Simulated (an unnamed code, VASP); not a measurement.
**InP: VASP beside the unnamed code**

One calculation is typed for both programs; each brings its own data sets. How far apart do they land? The cell is taken from a series of runs on this material, whose earlier steps may have relaxed, scaled, displaced or heated it; both programs get it as it stands.

Program: the unnamed code. Level of theory: plane waves, with VASP 6.6.1 beside it; r2SCAN. Results are calculated unless marked as measured.

In doubt: the program warns that the response may not be converged on this k-mesh (step 3), which bears on the force constants and all frequencies.

## 1. Set-up

Symmetry: I-4m2, No. 119, tetragonal system. Conventional cell: a = 4.344 Å, b = 4.344 Å, c = 5.640 Å, α = 90.00°, β = 90.00°, γ = 90.00°. Nearest to P lie 4 In at 2.59 Å. In has 4 P at 2.59 Å nearest. Farther neighbours are not listed.

Structure file:

```
P In
1.0
     0.00000    3.07182    2.82004
     3.07182    0.00000    2.82004
     3.07182    3.07182    0.00000
P In
1 1
Direct
  0.75000 0.75000 0.75000
  0.00000 0.00000 0.00000
```

## 2. VASP: zone-centre phonons, r2SCAN

Second derivatives magnify differences that forces hide, and they need a tight electronic threshold.

Lines of VASP's logs that name or quote its potential files are left out.

Contents of INCAR:

```
SYSTEM = InP
PREC = Accurate
ENCUT = 550
EDIFF = 1E-08
NELM = 120
ISMEAR = 0
SIGMA = 0.01
LREAL = .FALSE.
ALGO = Normal
METAGGA = R2SCAN
LASPH = .TRUE.
NBANDS = 15
LORBIT = 11
LWAVE = .FALSE.
LCHARG = .FALSE.
ISIF = 2
IBRION = 6
NFREE = 2
POTIM = 0.015
NSW = 1
GGA_COMPAT = .FALSE.
EFERMI = MIDGAP
LMIXTAU = .TRUE.
KPAR = 2
```

Contents of POSCAR:

```
InP
1.0
    0.0000000000      3.0718170927      2.8200395210
    3.0718170927      0.0000000000      2.8200395210
    3.0718170927      3.0718170927      0.0000000000
P In
1 1
Direct
    0.7500000000      0.7500000000      0.7500000000
    0.0000000000      0.0000000000      0.0000000000
```

Contents of KPOINTS:

```
Automatic mesh
0
Gamma
12 12 12
0 0 0
```

Potentials, in the order of the species: P and In_d (PBE family, release 64).

Started as:

```
mpirun -np 2 vasp_std
```

Numbers of over 12 decimals in the logs are rounded to 6 here.

The program printed:

```text
[banner, memory and clock lines left out]
running    2 mpi-ranks, on    1 nodes
 distrk:  each k-point on    1 cores,    2 groups
 distr:  one band on    1 cores,    1 groups

 POSCAR found type information on POSCAR P In
 POSCAR found :  2 types and       2 ions
|                                                                             |
|               ----> ADVICE to this user running VASP <----                  |
|                                                                             |
|     You enforced a specific xc type in the INCAR file but a different       |
|     [... a line on the potential file left out ...]
|     I HOPE YOU KNOW WHAT YOU ARE DOING!                                     |
|                                                                             |

 LDA part: xc-table for (None), standard interpolation
 POSCAR, INCAR and KPOINTS ok, starting setup
 FFT: planning ... GRIDC
 FFT: planning ... GRID_SOFT
 FFT: planning ... GRID
 WAVECAR not read
 entering main loop
       N       E                     dE             d eps       ncg     rms          rms(c)
DAV:   1     0.901253463471E+02    0.90125E+02   -0.88553E+03  4925   0.139E+03
DAV:   2    -0.274153304234E+02   -0.11754E+03   -0.11264E+03  5345   0.322E+02
DAV:   3    -0.356272836804E+02   -0.82120E+01   -0.81611E+01  6353   0.840E+01
DAV:   4    -0.358582369030E+02   -0.23095E+00   -0.23085E+00  6424   0.150E+01
DAV:   5    -0.358686493477E+02   -0.10412E-01   -0.10412E-01  7403   0.268E+00    0.682E+00
DAV:   6    -0.322314575262E+02    0.36372E+01   -0.21334E+00  6206   0.329E+01    0.378E+00
DAV:   7    -0.322427055343E+02   -0.11248E-01   -0.65701E-01  5562   0.112E+01    0.216E+00
DAV:   8    -0.321808764298E+02    0.61829E-01   -0.35385E-01  4974   0.712E+00    0.127E+00
DAV:   9    -0.321663302522E+02    0.14546E-01   -0.18361E-01  4890   0.412E+00    0.601E-01
DAV:  10    -0.321710237450E+02   -0.46935E-02   -0.18589E-02  5058   0.138E+00    0.259E-01
DAV:  11    -0.322540507876E+02   -0.83027E-01   -0.56422E-02  4890   0.218E+00    0.215E-01
DAV:  12    -0.322347645653E+02    0.19286E-01   -0.14169E-02  5716   0.145E+00    0.974E-02
DAV:  13    -0.322541326312E+02   -0.19368E-01   -0.13570E-02  4932   0.126E+00    0.239E-02
DAV:  14    -0.322543094906E+02   -0.17686E-03   -0.24680E-04  6941   0.158E-01    0.212E-02
DAV:  15    -0.322544413805E+02   -0.13189E-03   -0.14083E-04  5072   0.128E-01    0.117E-02
DAV:  16    -0.322544610215E+02   -0.19641E-04   -0.32442E-05  5191   0.565E-02    0.584E-03
DAV:  17    -0.322544701954E+02   -0.91739E-05   -0.90386E-06  5905   0.355E-02    0.630E-03
DAV:  18    -0.322544695655E+02    0.62994E-06   -0.28357E-06  5877   0.242E-02    0.291E-03
DAV:  19    -0.322544706259E+02   -0.10604E-05   -0.18534E-06  4946   0.192E-02    0.507E-03
DAV:  20    -0.322544704726E+02    0.15328E-06   -0.63442E-08  8158   0.282E-03    0.660E-03
DAV:  21    -0.322544714100E+02   -0.93745E-06   -0.36236E-07  4960   0.764E-03    0.706E-03
DAV:  22    -0.322544714668E+02   -0.56786E-07   -0.64165E-08  5065   0.326E-03    0.650E-03
DAV:  23    -0.322544714746E+02   -0.78285E-08   -0.51104E-09  4055   0.680E-04
   1 F= -.32254471E+02 E0= -.32254471E+02  d E =0.000000E+00
[... from here on, the cycles between the ionic steps are left out ...]
   2 F= -.32253669E+02 E0= -.32253669E+02  d E =0.000000E+00
   3 F= -.32253669E+02 E0= -.32253669E+02  d E =0.000000E+00
   4 F= -.32253705E+02 E0= -.32253705E+02  d E =0.000000E+00
   5 F= -.32253705E+02 E0= -.32253705E+02  d E =0.000000E+00
   6 F= -.32253671E+02 E0= -.32253671E+02  d E =0.000000E+00
   7 F= -.32253671E+02 E0= -.32253671E+02  d E =0.000000E+00
   8 F= -.32253705E+02 E0= -.32253705E+02  d E =0.000000E+00
 Finite differences progress:
  Degree of freedom:   4/  4
  Displacement:        1/  2
  Total:               7/  8
 bond charge predicted
       N       E                     dE             d eps       ncg     rms          rms(c)
DAV:   1    -0.322349129692E+02    0.18793E-01   -0.27972E+00  9478   0.828E+00    0.411E-01
DAV:   2    -0.322525614739E+02   -0.17649E-01   -0.89163E-02  9879   0.230E+00    0.139E-01
DAV:   3    -0.322536623880E+02   -0.11009E-02   -0.19712E-03  9117   0.396E-01    0.117E-01
DAV:   4    -0.322534095438E+02    0.25284E-03   -0.36266E-04  9324   0.187E-01    0.695E-02
DAV:   5    -0.322535916056E+02   -0.18206E-03   -0.73586E-04  8428   0.236E-01    0.179E-02
DAV:   6    -0.322537040473E+02   -0.11244E-03   -0.10207E-04  8694   0.882E-02    0.151E-02
DAV:   7    -0.322537030672E+02    0.98003E-06   -0.48151E-06 11186   0.229E-02    0.937E-03
DAV:   8    -0.322537033392E+02   -0.27197E-06   -0.50360E-06  8694   0.287E-02    0.220E-03
DAV:   9    -0.322537049966E+02   -0.16574E-05   -0.14457E-06  8596   0.149E-02    0.135E-03
DAV:  10    -0.322537050440E+02   -0.47421E-07   -0.11991E-07 10619   0.319E-03    0.144E-03
DAV:  11    -0.322537050531E+02   -0.91468E-08   -0.27127E-08  8897   0.172E-03
   9 F= -.32253705E+02 E0= -.32253705E+02  d E =0.000000E+00
 Finite differences progress:
  Degree of freedom:   4/  4
  Displacement:        2/  2
  Total:               8/  8
```

Parts of OUTCAR (step 2):

```text
ion  position               nearest neighbor table
   1  0.750  0.750  0.750-   2 2.59   2 2.59   2 2.59   2 2.59
   2  0.000  0.000  0.000-   1 2.59   1 2.59   1 2.59   1 2.59

  LATTYP: Found a body centered tetragonal cell.
 ALAT       =     4.3442053936
 C/A-ratio  =     1.2982993507

 Subroutine GETGRP returns: Found  8 space group operations
 (whereof  8 operations were pure point group operations)

The static configuration has the point symmetry D_2d.

 Found    163 irreducible k-points:

   k-points           NKPTS =    163   k-points in BZ     NKDIM =    163   number of bands    NBANDS=     15

   dimension x,y,z NGX =    32 NGY =   32 NGZ =   36
   dimension x,y,z NGXF=    64 NGYF=   64 NGZF=   72

   ENCUT  =  550.0 eV  40.42 Ry    6.36 a.u.   7.97  7.97  8.31*2*pi/ulx,y,z

   NELECT =      18.0000    total number of electrons

 k-points in reciprocal lattice and weights: Automatic mesh
   0.00000000  0.00000000  0.00000000       0.001
   0.08333333 -0.00000000  0.00000000       0.005
   0.16666667 -0.00000000  0.00000000       0.005
   0.25000000 -0.00000000  0.00000000       0.005
   0.33333333 -0.00000000  0.00000000       0.005
   0.41666667 -0.00000000  0.00000000       0.005
   0.50000000 -0.00000000  0.00000000       0.002
   0.08333333  0.08333333  0.00000000       0.001
   0.16666667  0.08333333  0.00000000       0.005
[...]
-0.33333333  0.16666667  0.50000000       0.002
  -0.25000000  0.25000000  0.50000000       0.001

 average (electrostatic) potential at core
       1 -86.2998       2-101.7824

 E-fermi :   4.9363

 k-point     1 :       0.0000    0.0000    0.0000
  band No.  band energies     occupation
    ...
      5      -9.9915      2.00000
      6      -7.1866      2.00000
      7       4.2636      2.00000
      8       4.3251      2.00000
      9       4.6483      2.00000
     10       5.2243      0.00000
     11       8.7913      0.00000
     12       8.9278      0.00000
     13       8.9663      0.00000
     14      13.2156      0.00000
    ...

 k-point     2 :       0.0833   -0.0000    0.0000
  band No.  band energies     occupation
    ...
      5      -9.9909      2.00000
      6      -7.1097      2.00000
      7       3.5328      2.00000
      8       4.1713      2.00000
      9       4.4838      2.00000
     10       5.8868      0.00000
     11       8.7743      0.00000
     12       9.0780      0.00000
     13       9.0825      0.00000
     14      13.3446      0.00000
    ...

 k-point     3 :       0.1667   -0.0000    0.0000
  band No.  band energies     occupation
    ...
      5      -9.9888      2.00000
      6      -6.8861      2.00000
      7       2.2935      2.00000
      8       3.9419      2.00000
      9       4.3064      2.00000
     10       6.3611      0.00000
     11       8.9719      0.00000
     12       9.3243      0.00000
     13       9.5146      0.00000
     14      13.0768      0.00000
    ...

  Total       -1.1275314     -1.1275314     -0.0312400      0.0919605      0.0000000      0.0000000
  in kB      -33.9440255    -33.9440255     -0.9404714      2.7684446      0.0000000      0.0000000
  external PRESSURE =     -22.9428408 kB  Pullay stress =       0.0000000 kB

  energy-cutoff  :      550.00
  volume of cell :       53.22
      direct lattice vectors                 reciprocal lattice vectors
     0.000000000  3.071817093  2.820039521    -0.162770108  0.162770108  0.177302480
     3.071817093  0.000000000  2.820039521     0.162770108 -0.162770108  0.177302480
     3.071817093  3.071817093  0.000000000     0.162770108  0.162770108 -0.177302480

 POSITION                                       TOTAL-FORCE (eV/Angst)
 -----------------------------------------------------------------------------------
      4.60773      4.60773      4.23006         0.000000      0.000000     -0.102149
      0.00000      0.00000     -0.01500         0.000000      0.000000      0.102149
 -----------------------------------------------------------------------------------
    total drift:                               -0.000008     -0.000008     -0.000012

  FREE ENERGIE OF THE ION-ELECTRON SYSTEM (eV)
  ---------------------------------------------------
  free  energy   TOTEN  =       -32.2537050531 eV

  energy  without entropy=      -32.2537050531  energy(sigma->0) =      -32.25370505

 Eigenvectors and eigenvalues of the dynamical matrix
 ----------------------------------------------------

   1 f  =    8.453881 THz    53.117302 2PiTHz  281.991125 cm-1    34.962428 meV
             X         Y         Z           dx          dy          dz
      4.607726  4.607726  4.230059     0.887470    0.000000    0.000000
      0.000000  0.000000  0.000000    -0.460865    0.000000    0.000000

   2 f  =    8.453881 THz    53.117302 2PiTHz  281.991125 cm-1    34.962428 meV
             X         Y         Z           dx          dy          dz
      4.607726  4.607726  4.230059     0.000000   -0.887470   -0.000000
      0.000000  0.000000  0.000000     0.000000    0.460865    0.000000

   3 f  =    8.259719 THz    51.897348 2PiTHz  275.514585 cm-1    34.159440 meV
             X         Y         Z           dx          dy          dz
      4.607726  4.607726  4.230059     0.000000   -0.000000    0.887457
      0.000000  0.000000  0.000000     0.000000    0.000000   -0.460890

   4 f/i=    0.000310 THz     0.001949 2PiTHz    0.010347 cm-1     0.001283 meV
             X         Y         Z           dx          dy          dz
      4.607726  4.607726  4.230059     0.000000   -0.000000    0.460890
      0.000000  0.000000  0.000000     0.000000   -0.000000    0.887457

   5 f/i=    0.000556 THz     0.003492 2PiTHz    0.018537 cm-1     0.002298 meV
             X         Y         Z           dx          dy          dz
      4.607726  4.607726  4.230059     0.447440   -0.110427   -0.000000
      0.000000  0.000000  0.000000     0.861618   -0.212645   -0.000000

   6 f/i=    0.000556 THz     0.003492 2PiTHz    0.018537 cm-1     0.002298 meV
             X         Y         Z           dx          dy          dz
      4.607726  4.607726  4.230059    -0.110427   -0.447440   -0.000000
      0.000000  0.000000  0.000000    -0.212645   -0.861618   -0.000000

 ELASTIC MODULI CONTR FROM IONIC RELAXATION (kBar)
 Direction    XX          YY          ZZ          XY          YZ          ZX
 --------------------------------------------------------------------------------
 XX           0.0000      0.0000      0.0000      0.0000      0.0000      0.0000
 YY           0.0000      0.0000      0.0000      0.0000      0.0000      0.0000
 ZZ           0.0000      0.0000      0.0000      0.0000      0.0000      0.0000
 XY           0.0000      0.0000      0.0000   -165.6273      0.0000      0.0000
 YZ           0.0000      0.0000      0.0000      0.0000   -159.9253     -0.0000
 ZX           0.0000      0.0000      0.0000      0.0000     -0.0000   -159.9255
 --------------------------------------------------------------------------------

 total charge
# of ion       s       p       d       tot
------------------------------------------
    1        1.022   1.481   0.000   2.503
    2        0.814   0.740   9.896  11.450
--------------------------------------------------
tot          1.836   2.221   9.896  13.953

[... 3 further parts left out ...]
```

The last energy, forces, stress and levels in OUTCAR belong to the last displaced cell, not to the cell of POSCAR.

Levels, forces or a CONTCAR printed for this step are those of its last displaced cell, not of the structure at rest.

[end of part 1 of 2]

[Lines on the potential files, build, host, timing and source positions are cut from VASP's logs without a mark.]

[Logs are printed without paths, hosts, clocks, repeated set-up lines and the standing remarks that a program may print on its own settings, such as how far it seeks lower states.]

[Hosts, paths, dates, database ids (printed as entryN), source tags and the programs' standing remarks are cut or masked in the printed files.]

[VASP runs that did not converge can be left out without a line of their own.]
